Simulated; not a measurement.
**Deforming MgPd**

```
Mg Pd
1.0
     3.16000    0.00000    0.00000
     0.00000    3.16000    0.00000
     0.00000    0.00000    3.16000
Mg Pd
1 1
Direct
  0.00000 0.00000 0.00000
  0.50000 0.50000 0.50000
```

Atoms are numbered in the order listed.

The cell is COD entry 1538006, as deposited and not checked against the literature; nothing was relaxed.

Spin polarisation is left out, and whether a magnetic state lies lower isn't shown here.

The calculation used an electronic-structure code, DFT, PBE, all-electron LAPW, scalar-relativistic.

Numerical set-up: a Γ-centred 12×12×12 k mesh, Fermi–Dirac smearing of 0.03 eV, basis error target 1 meV/atom, no spin polarisation.

The unchanged cell is at 2.37 GPa, so energy changes include a term −P ΔV where the volume moves.

In a metal, stresses and small energies carry noise from the k mesh.

x, y and z are the Cartesian axes of the cell as listed; fractional coordinates follow a strain, and an engineering shear is twice the off-diagonal strain component.

Problem. One change gave: energy change under 1 meV/atom; stress change (xx, yy, zz, yz, xz, xy) 0.01, 0.01, 0.01, 0.00, 0.00, 0.52 GPa, compression positive. Which change was it?
A. x and y strained by -3 %, z held
B. atom 2 (Pd) moved by (0.0000, 0.0000, 0.2000) Å
C. xy engineering shear strain of -1 %

Solution. C. For x and y strained by -3 %, z held: energy change +35 meV/atom; stress change (xx, yy, zz, yz, xz, xy) 7.61, 7.61, 6.86, 0.00, 0.00, 0.00 GPa, compression positive. For atom 2 (Pd) moved by (0.0000, 0.0000, 0.2000) Å: energy change +44 meV/atom; stress change (xx, yy, zz, yz, xz, xy) 1.82, 1.82, 0.45, 0.00, 0.00, 0.00 GPa, compression positive; change of the force on Pd2 (0.000, 0.000, -0.870) eV/Å.

Problem. What force constant does this one finite step give for Pd2 along its displacement (all its periodic images move with it)?

Solution. k = −ΔF·u/|u|² = 4.35 eV/Å², so the force pulls the atom back.

Time and hardware: 4 timed runs behind this (inputs of 2 atoms) took 14 to 28 s of wall time each, on one thread of Intel Xeon 6975P-C (Granite Rapids), where recorded. Launch command of the longest: `dft run input.yaml --threads 1 --pin off --max-ram 2048MiB --backend cpu --events-out ev --progress --plain --runs-dir out`. Some hosts were shared with other jobs. The program was a development build.
